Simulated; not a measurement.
# TiSi (Amm2): further runs

The runs below take TiSi through single point, with PBEsol+U.

Program: an electronic-structure code. These are calculated values, not measurements. Logs are shortened: lines on timing, memory, paths and dates and some standing lists are left out, and cuts for length are marked.

## (1) The crystal as given

Symmetry: Amm2, No. 38, orthorhombic system. Conventional cell: a = 3.799 Å, b = 3.613 Å, c = 4.279 Å, α = 90.00°, β = 90.00°, γ = 90.00°. Around Ti (site symmetry mm2) lie 8 Si at 2.62 to 2.90 Å and 4 Ti at 2.80 Å. Si (site symmetry mm2) has 8 Ti at 2.62 to 2.90 Å and 4 Si at 2.80 Å as nearest neighbours.

The cell comes from a database or a generator and needn't be the stable form of this composition.

## (2) Single point, PBEsol+U

Contents of input.yaml:

```yaml
crystal:
  lattice:
    - [3.798949, 0.0, 0.0]
    - [0.0, 1.806697, 2.139481]
    - [0.0, -1.806697, 2.139481]
  atoms:
    - { symbol: Ti, position: [0.0, 0.044836, 0.044836] }
    - { symbol: Si, position: [0.5, 0.556664, 0.556664] }
hamiltonian:
  xc: pbesol
  pseudopotentials: { kind: paw }
  hubbard: { sites: [{ species: Ti, l: d, u_eff: 5.0 }] }
kpoints:
  mp_grid: { grid: [7, 10, 10] }
scf:
  occupations: { method: fermi_dirac, width: 0.05 }
output:
  forces: true
  stress: true
  eigenvalues: true
```

Potentials or basis: built-in PAW.

On the command line:

```
> dft run input.yaml --threads 2 --pin off --max-ram 5632MiB --backend cpu --events-out ev --progress --plain --runs-dir out
```

The program printed:

```text
Warning: RAYON_NUM_THREADS=2 ignored (pool sized by the plan → 2); use --threads N
Ti: projections on atomic orbitals take those of the free atom [Ne] 3s2 3p6 3d2 4s2, of charge +0.00 (hamiltonian.pseudopotentials.projection_atoms); the dataset's partial waves leave at most 4.1e-7 of an orbital's norm unspanned inside its sphere
Si: projections on atomic orbitals take those of the free atom [Ne] 3s2 3p2, of charge +0.00 (hamiltonian.pseudopotentials.projection_atoms); the dataset's partial waves leave at most 6.1e-8 of an orbital's norm unspanned inside its sphere
Engine: dft, aarch64-unknown-linux-gnu
Pseudopotentials: kind: paw
Pseudopotential: Ti, paw, valence charge 12, recommended cutoff 420 eV (normal), Ti.paw
Pseudopotential: Si, paw, valence charge 4, recommended cutoff 420 eV (normal), Si.paw
Functional definition: PBEsol
  exchange = pbesol_x
  correlation = pbesol_c
Crystal: 2 atoms, lattice volume = 29.369 Å³
Basis set: ecut = 420 eV, 573 PW (Γ), exchange–correlation on 54×40×40 points (8 copies of the dense FFT grid, shifted against one another)
Bands: 12, of which v1, the nominal top of the filled ones, is band 8 counted from 1 (7 counted from 0)
Symmetry: 4 space group operations
Space group: Amm2 (ITA 38), of the structure as read, at distance tolerance 3.1e-5 Å
k-points: 124 of 700 (time reversal used)
Non-local potential: Ti, projectors of the file, l = 0: 3, l = 1: 2, l = 2: 3, l = 3: 1
Non-local potential: Si, projectors of the file, l = 0: 2, l = 1: 2, l = 2: 2
PAW form: soft (Blöchl's): semilocal exchange-correlation on the pseudo side does not see the compensation charge
PAW frozen core: Ti, regenerated for the run's functional, and the local potential with it (the file was generated under x = pbe(κ = 0.804, μ = 0.2195149727645171), c = pbe(β = 0.06672455060314922))
PAW frozen core: Si, regenerated for the run's functional, and the local potential with it (the file was generated under x = pbe(κ = 0.804, μ = 0.2195149727645171), c = pbe(β = 0.06672455060314922))
PAW one-centre angular grid: Ti, 590 points (default); XC on 64 Gauss nodes
PAW one-centre angular grid: Si, 110 points (default); XC on 64 Gauss nodes
Initial density: superposition of atomic densities (chi_scale 0.1, normalization cell, long waves kept (reshape's long-wave potential 0.00 eV rms))
Initial wavefunctions: pseudopotential atomic-orbital guess
Functional: x = pbesol(κ = 0.804, μ = 0.12345679012345678), c = pbesol(β = 0.046)
SCF iter   1: F=—  HF=-3091.495949 eV  |F-HF|=—  |Δ(HF+E_count)|=         —  Δρ=6.52e-2  dr2=1.33e0  ethr=3.10e-3  ⟨swp⟩=5.0  Hψ=7770  notcnv=0
preconditioner: auto → none  [metal: Δε(μ)=0.009 eV  Ē_g=6.764 eV  σ=0.050 eV  W_gap=0.05  n_scr=6 (ndim 8)  ℏωp=19.4 eV  f_vac=0.000  D(μ)=1.16/eV (n_scr^D=6)  sad-step TF]
SCF iter   2: F=—  HF=-3091.444169 eV  |F-HF|=—  |Δ(HF+E_count)|=   5.18e-2  Δρ=2.88e-2  dr2=2.29e-1  ethr=3.10e-3  ⟨swp⟩=2.7  Hψ=3841  notcnv=0
SCF iter   3: F=—  HF=-3091.583858 eV  |F-HF|=—  |Δ(HF+E_count)|=   1.40e-1  Δρ=1.32e-2  dr2=2.76e-2  ethr=1.43e-3  ⟨swp⟩=2.0  Hψ=2645  notcnv=0
SCF iter   4: F=—  HF=-3091.683394 eV  |F-HF|=—  |Δ(HF+E_count)|=   9.95e-2  Δρ=8.58e-3  dr2=2.91e-2  ethr=1.72e-4  ⟨swp⟩=2.1  Hψ=2739  notcnv=0
SCF iter   5: F=—  HF=-3091.698777 eV  |F-HF|=—  |Δ(HF+E_count)|=   1.54e-2  Δρ=2.59e-3  dr2=3.71e-3  ethr=1.72e-4  ⟨swp⟩=2.1  Hψ=2809  notcnv=0
SCF iter   6: F=—  HF=-3091.699672 eV  |F-HF|=—  |Δ(HF+E_count)|=   8.95e-4  Δρ=9.94e-4  dr2=2.66e-4  ethr=2.32e-5  ⟨swp⟩=2.0  Hψ=1913  notcnv=0
SCF iter   7: F=—  HF=-3091.699973 eV  |F-HF|=—  |Δ(HF+E_count)|=   3.01e-4  Δρ=3.06e-4  dr2=1.97e-5  ethr=1.66e-6  ⟨swp⟩=2.0  Hψ=2440  notcnv=0
SCF iter   8: F=—  HF=-3091.700000 eV  |F-HF|=—  |Δ(HF+E_count)|=   2.71e-5  Δρ=8.78e-5  dr2=3.78e-6  ethr=1.23e-7  ⟨swp⟩=2.0  Hψ=2466  notcnv=0
SCF iter   9: F=-3091.699999 eV  HF=-3091.699999 eV  |F-HF|=4.39e-8  |Δ(HF+E_count)|=   5.13e-7  Δρ=1.93e-5  dr2=7.85e-8  ethr=6.25e-10  ⟨swp⟩=3.2  Hψ=5726  notcnv=0
the search or the solves at the SCF's close seem to have found levels that the self-consistency loop had missed (the run counts 1). By its estimate they hold under 1e-12 electrons; where the run keeps them, the occupations were computed again with them
SCF 1 converged in 9 iterations: F = -3091.699999 eV  dr2 = 7.85e-8
SCF converged after 9 iterations
Free energy (F): -3091.699999 eV
Harris-Foulkes:  -3091.699999 eV  (|F-HF|=4.39e-8)
Internal energy: -3091.693807 eV  (E = F + TS)
E sigma→0 (E₀):  -3091.696903 eV
Entropy (-TS):   -0.006193 eV (-3.096 meV/atom)
Fermi energy:    13.542027 eV
--- Per-component energies (eV) ---
  E_band       = -131.836979
  E_kinetic    = 315.849525
  E_local      = -955.392655  (includes V_loc(G=0)·N_el)
  E_nonlocal   = 34.825161
  E_hartree    = 407.560532
  E_xc         = -153.729319
  E_vxc        = -171.391423  (∫ρ·V_xc dr)
  E_hubbard    = 4.491341  (on-site DFT+U / exact-exchange correction)
  E_vhub       = 1.586672  (the Hubbard potential's part of the band-sum identity)
  E_paw        = -1521.112761  (= ΣΔE_a)
  E_vpaw       = -172.441906  (= ΣTr[D̂ρ^β])
  E_aug_tail   = 0.000132  (compensation charges beyond the density's cutoff)
  E_ewald      = -1224.356707
  E_core_change = 0.170945  (= ΣΔE_core)
  E_smearing   = -0.006193  (= −TS)
  E_closure    = 0.000000  (closes the sum)
  Σ components = -3091.699999   (vs F -3091.699999, Δ=0.00e0)
--- Forces (eV/Å), atoms counted from 1 ---
  atom   1  Ti    -0.00000000     0.00000000     0.07501154
  atom   2  Si     0.00000000     0.00000000    -0.07484345
  max |Σ_I F_I| component: 1.68e-4 eV/Å
--- Stress (GPa, compression-positive) ---
        6.696337      -0.000000      -0.000000
       -0.000000       5.389360       0.000000
       -0.000000       0.000000       2.725829
  P = ⅓ Tr σ = 4.9372 GPa (49.372 kbar)
--- Band table (eV; the first three rows and the last of 124) ---
  k-point 0: bands = ["-43.7458", "-20.4434", "-19.6909", "-19.6628", "1.6415", "11.3944", "11.5637", "11.6522", "15.4466", "16.7671", "17.4115", "18.4623"]
  k-point 1: bands = ["-43.7399", "-20.4370", "-19.7315", "-19.6713", "1.8426", "11.4089", "11.5929", "11.7023", "15.5979", "16.7600", "17.0852", "17.3738"]
  k-point 2: bands = ["-43.7247", "-20.4203", "-19.8646", "-19.6651", "2.4351", "11.2075", "11.4394", "11.9633", "15.6991", "15.9990", "16.7192", "16.7918"]
  k-point 123: bands = ["-43.6162", "-20.3452", "-20.1988", "-20.0407", "8.9569", "9.7233", "10.4237", "10.9753", "15.3166", "15.4855", "16.4846", "16.7442"]
Occupation matrices written to <dir>
```

Wall time 5.4 s (2 threads of Arm Neoverse V1, shared host); peak memory 0.36 GiB.

Results:

* Free energy: -3091.7000 eV
* Pressure: 4.9 GPa
* Largest force: 0.075 eV/Å
* Band gap on the k mesh: none (metal or under the smearing width)

Forces on the atoms (eV/Å):
```
Ti   0.000  0.000  0.075
Si   0.000  0.000 -0.075
```

Stress tensor (GPa, compression positive):
```
6.70 0.00 0.00
0.00 5.39 0.00
0.00 0.00 2.73
```

Eigenvalues of the final occupation matrices:
| site | spin | trace | eigenvalues |
| --- | --- | --- | --- |
| site 1 | 1 | 1.48 | 0.14 0.16 0.27 0.30 0.61 |

Caveat: U without spin polarisation on a metal has little footing; the PAW data sets come from PBE, with cores solved anew for the run's functional, which leaves a small shift of forces and pressure; the U is typed as a test and isn't derived for this compound.

## (3) Single point, PBEsol+U

Changes to input.yaml since step 2:

```diff
@@ -11,3 +11,3 @@
   pseudopotentials: { kind: paw }
-  hubbard: { sites: [{ species: Ti, l: d, u_eff: 5.0 }] }
+  hubbard: { sites: [{ species: Ti, l: d, u_eff: 6.0 }] }
 kpoints:
```

Potentials or basis: built-in PAW.

On the command line:

```
> dft run input.yaml --threads 2 --pin off --max-ram 5632MiB --backend cpu --events-out ev --progress --plain --runs-dir out
```

Wall time 5.1 s (2 threads of Arm Neoverse V1, shared host); peak memory 0.36 GiB.

Results (log left out):

* Free energy: -3090.8260 eV
* Pressure: 8.1 GPa
* Largest force: 0.087 eV/Å
* Band gap on the k mesh: none (metal or under the smearing width)

Forces on the atoms (eV/Å):
```
Ti   0.000  0.000  0.087
Si   0.000  0.000 -0.087
```

Stress tensor (GPa, compression positive):
```
11.39  0.00  0.00
 0.00  8.47  0.00
 0.00  0.00  4.34
```

Levels at points of the mesh, in eV from the Fermi level:
| k point | band 5 | band 6 | band 7 | band 8 | band 9 | band 10 | band 11 | band 12 |
| --- | --- | --- | --- | --- | --- | --- | --- | --- |
| (0.00, 0.00, 0.00) | -11.93 | -2.58 | -1.93 | -1.73 | 2.05 | 3.52 | 4.26 | 4.89 |
| (0.00, 0.00, -0.50) | -7.82 | -6.62 | -2.38 | -1.35 | 2.96 | 3.22 | 3.97 | 4.49 |
| (0.00, -0.50, -0.50) | -5.30 | -4.09 | -1.62 | -0.53 | 0.24 | 0.41 | 2.50 | 2.95 |

Eigenvalues of the final occupation matrices:
```tsv
site	spin	trace	eigenvalues
site 1	1	1.46	0.13 0.15 0.24 0.29 0.66
```

Caveat: U without spin polarisation on a metal has little footing; the PAW data sets come from PBE, with cores solved anew for the run's functional, which leaves a small shift of forces and pressure; the U is typed as a test and isn't derived for this compound.

## (4) Single point, PBEsol+U

Changes to input.yaml since step 3:

```diff
@@ -11,3 +11,3 @@
   pseudopotentials: { kind: paw }
-  hubbard: { sites: [{ species: Ti, l: d, u_eff: 6.0 }] }
+  hubbard: { sites: [{ species: Ti, l: d, u_eff: 8.0 }] }
 kpoints:
@@ -20 +20,5 @@
   eigenvalues: true
+  write_density: true
+  write_potential: true
+  elf: true
+  volumetric_format: npy
```

On the command line:

```
> dft run input.yaml --threads 2 --pin off --max-ram 5632MiB --backend cpu --events-out ev --progress --plain --runs-dir out
```

It took 6.6 s on 2 threads of Arm Neoverse V1, shared host; peak memory 0.36 GiB.

It converged, with:

| Item | Value |
| --- | --- |
| Free energy | -3089.2842 eV |
| Pressure | 17.8 GPa |
| Largest force | 0.120 eV/Å |
| Band gap on the k mesh | none (metal or under the smearing width) |

Forces on the atoms (eV/Å):
```
Ti   0.000  0.000  0.120
Si   0.000  0.000 -0.120
```

Stress tensor (GPa, compression positive):
```
23.61  0.00  0.00
 0.00 19.25  0.00
 0.00  0.00 10.68
```

Levels at points of the mesh, in eV from the Fermi level:
```csv
k point,band 5,band 6,band 7,band 8,band 9,band 10,band 11,band 12
"(0.00, 0.00, 0.00)",-12.06,-3.92,-2.09,-1.05,2.52,4.19,4.77,5.18
"(0.00, 0.00, -0.50)",-7.94,-6.91,-2.13,-1.93,3.57,3.84,4.36,4.45
"(0.00, -0.50, -0.50)",-5.08,-4.22,-1.75,0.01,0.69,1.04,1.20,2.82
```

Eigenvalues of the final occupation matrices:
```tsv
site	spin	trace	eigenvalues
site 1	1	1.42	0.10 0.12 0.15 0.26 0.79
```

Caveat: U without spin polarisation on a metal has little footing; the PAW data sets come from PBE, with cores solved anew for the run's functional, which leaves a small shift of forces and pressure; the U is typed as a test and isn't derived for this compound.

## (5) Overview

```csv
U,gap on the mesh (eV),pressure (GPa),largest force (eV/Å)
Ti d U = 5 eV,none,4.9,0.08
Ti d U = 6 eV,none,8.1,0.09
Ti d U = 8 eV,none,17.8,0.12
```

Alike in all rows: task single point; level PBEsol+U; potentials or basis built-in PAW; no spin polarisation; cell as given; k mesh 7 × 10 × 10; cutoff (eV) 420; smearing fermi-dirac 0.05 eV.

Every run on the cell as given and a fine mesh finds a metal.

Caveats: U without spin polarisation on a metal has little footing; the PAW data sets come from PBE, with cores solved anew for the run's functional, which leaves a small shift of forces and pressure; the U is typed as a test and isn't derived for this compound.

Absolute energies hang on the potentials; compare differences alone.
